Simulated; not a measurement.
## Al: ideal shear of a crystal plane

All numbers below come from DFT r2SCAN, scalar-relativistic, plane waves, PAW. Settings: plane waves to 500 eV, k-mesh 22×22×7 (Γ-centred), Gaussian smearing 0.15 eV. No spin polarisation. Energies are free energies at this smearing, counted from the undisturbed cell; pressure is positive in compression.

The undisturbed cell (relaxed at this level; this bcc form isn't the usual structure):

```
CELL_PARAMETERS angstrom
-1.59437 1.59437 -1.59437
-1.59437 -1.59437 1.59437
0.00000 6.37747 6.37747
ATOMIC_POSITIONS crystal
Al 0.00000 0.00000 0.87500
Al 0.50000 0.50000 0.12500
Al 0.00000 0.00000 0.37500
Al 0.50000 0.50000 0.62500
```

The cut lies on the cell's a–b face, a (0 1 1) plane (indices in the standard cell, whose axes needn't be the Cartesian ones shown) of area 7.19 Å², between layers 2.25 Å apart. Vector c is tilted by f times 1·a + 1·b (length 3.189 Å) with the atoms' Cartesian places fixed: one unrelaxed fault a cell. The traction is dγ/du, the slope of γ against the slip u in Å. Some rows repeat others by symmetry and weren't run.

| f | γ (mJ/m²) | traction (GPa) |
| --- | --- | --- |
| 0.0000 | 0 | 0.0 |
| 0.1000 | 137 | 8.6 |
| 0.2000 | 515 | 14.4 |
| 0.3000 | 1012 | 15.9 |
| 0.4000 | 1452 | 10.6 |
| 0.5000 | 1633 | 0.2 |
| 0.6000 | 1452 | -10.6 |
| 0.7000 | 1012 | -15.9 |
| 0.8000 | 515 | -14.4 |
| 0.9000 | 137 | -8.6 |

**Question.** Read off the first barrier and the stress needed to climb it, and compare with Frenkel's sinusoid.

**Answer.** The first sampled maximum lies at f = 0.500, a slip of 1.59 Å, with γ ≈ 1633 mJ/m², which stands in for the unstable fault energy γ_us, and the steepest sampled slope before it is 15.9 GPa. A sinusoid γ = γ_us sin²(πu/λ) with its maximum there has λ = 3.19 Å and a largest slope πγ_us/λ = 16.1 GPa (1 mJ/m² per Å = 0.01 GPa).

**Question.** Is there a metastable fault on this line?

**Answer.** Apart from points where γ returns to about zero, no local minimum shows among the samples, so at this sampling the line offers no fault for a dislocation to split on; a fault can still lie off the line.

The cut is rigid; relaxing the faces lowers these energies and usually the stresses.

In a metal these slopes depend on the k mesh and the smearing.

Cost: 6 runs of about 9.8 core-minutes in all, on Arm Neoverse V2 (shared hosts).